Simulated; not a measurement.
## Two inputs for PbF2

Cell: a structure deposited in the COD, atoms as given.

Space group Pnma (No. 62); a = 6.4400, b = 3.8990, c = 7.6510 Å.

| site | Wyckoff | site symmetry | x | y | z |
| --- | --- | --- | --- | --- | --- |
| Pb | 4c | .m. | 0.2527 | 0.2500 | 0.1042 |
| F5 | 4c | .m. | 0.8623 | 0.2500 | 0.0631 |
| F9 | 4c | .m. | 0.4662 | 0.2500 | 0.8457 |

One atom of each set is listed.

Reference run. The numbers come from a DFT calculation (PBE, plane waves and PAW, scalar-relativistic, 420 eV cutoff, Γ-centred 3×5×3 k-points, Fermi–Dirac smearing 0.02 eV).

Task: The input is changed as follows: `kpoints.mp_grid.shift`: not typed → [0.5, 0.5, 0.5]. What happens to V_zz (10²¹ V/m²) and η?

Result: 

```csv
site,V_zz reference,η reference,V_zz changed,η changed
Pb,-5.40,0.12,-5.40,0.12
F5,-2.21,0.33,-2.21,0.33
F9,1.45,0.34,1.44,0.34
```

No V_zz moves by more than 0.01. SCF iterations: 7 and 7.

On the reference run: The values hang on the deposited positions: relaxing the atoms moves V_zz on Pb from -5.40 to -3.91, on F9 from 1.45 to 1.05. Spin–orbit coupling is left out, which by the program's warning shifts gradients at and beside heavy atoms such as Pb by some per cent, and by up to a factor of two.

Timing: 3 timed runs behind this (inputs of 12 atoms) took 15 to 48 s of wall time each, on one thread of Intel Xeon Platinum 8259CL (Skylake/Cascade Lake). Launch command: `dft run input.yaml --threads 1 --pin off --max-ram 2560MiB --backend cpu --events-out ev --progress --plain --runs-dir out`. The hosts were shared with other jobs. The program was a development build.
